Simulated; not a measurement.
All numbers below come from DFT PBE, scalar-relativistic, plane waves, PAW, and for the lanthanide a 4f-in-core norm-conserving potential. All cells share a 770 eV cutoff and Γ-centred k meshes spaced at most about 0.3 Å⁻¹ (about 0.25 or finer for metals, 2π included). No spin polarisation.

Temperature and zero-point effects are left out.

Task: Order these relaxed structures of ErSi by energy, lowest first, with the energy over the lowest of them.
A.

```
CELL_PARAMETERS angstrom
4.44735 0.00000 0.00000
-2.22368 3.85152 0.00000
0.00000 0.00000 5.43741
ATOMIC_POSITIONS crystal
Er 0.33333 0.66667 0.25000
Er 0.66667 0.33333 0.75000
Si 0.00000 0.00000 0.50000
Si 0.00000 0.00000 0.00000
```

B.

```
CELL_PARAMETERS angstrom
2.26653 1.30858 2.49677
-2.26653 1.30858 2.49677
0.00000 -2.61716 2.49677
ATOMIC_POSITIONS crystal
Er 0.50000 0.50000 0.50000
Si 0.00000 0.00000 0.00000
```

C.

```
CELL_PARAMETERS angstrom
2.11366 -5.21071 0.00000
2.11366 5.21071 0.00000
0.00000 0.00000 3.79494
ATOMIC_POSITIONS crystal
Er 0.85933 0.14067 0.25000
Er 0.14067 0.85933 0.75000
Si 0.57750 0.42250 0.25000
Si 0.42250 0.57750 0.75000
```

D.

```
CELL_PARAMETERS angstrom
-1.72375 2.32880 2.86610
1.72375 -2.32880 2.86610
1.72375 2.32880 -2.86610
ATOMIC_POSITIONS crystal
Er 0.00000 0.50000 0.50000
Si 0.50000 0.00000 0.50000
```

Result: C (0 meV/atom), A (179 meV/atom), B (315 meV/atom), D (344 meV/atom). Forms: C CrB type, Cmcm; A anti-nickel arsenide type, P6_3/mmc; B R-3m; D Immm. Counting Si atoms around Er (those within 1.25 times the shortest such distance or 1.15 times the sum of covalent radii, 1.27 where that leaves under three): C has Er 7; A has Er 6; B has Er 6; D has Er 6. C holds Si–Si chains (shortest 2.49 Å) (bonds between like non-metal atoms; other contacts aren't counted). Origin: A, B and D, invented; C, reached from a cell as deposited in COD.

For metals, differences of a few meV/atom aren't resolved. Cells relaxed within their symmetry can be saddle points. Some structure types and database cells were kept out of the candidates from the start, so a known form may be missing.

The lanthanide is trivalent by construction, without f bands, f moments or other valences.
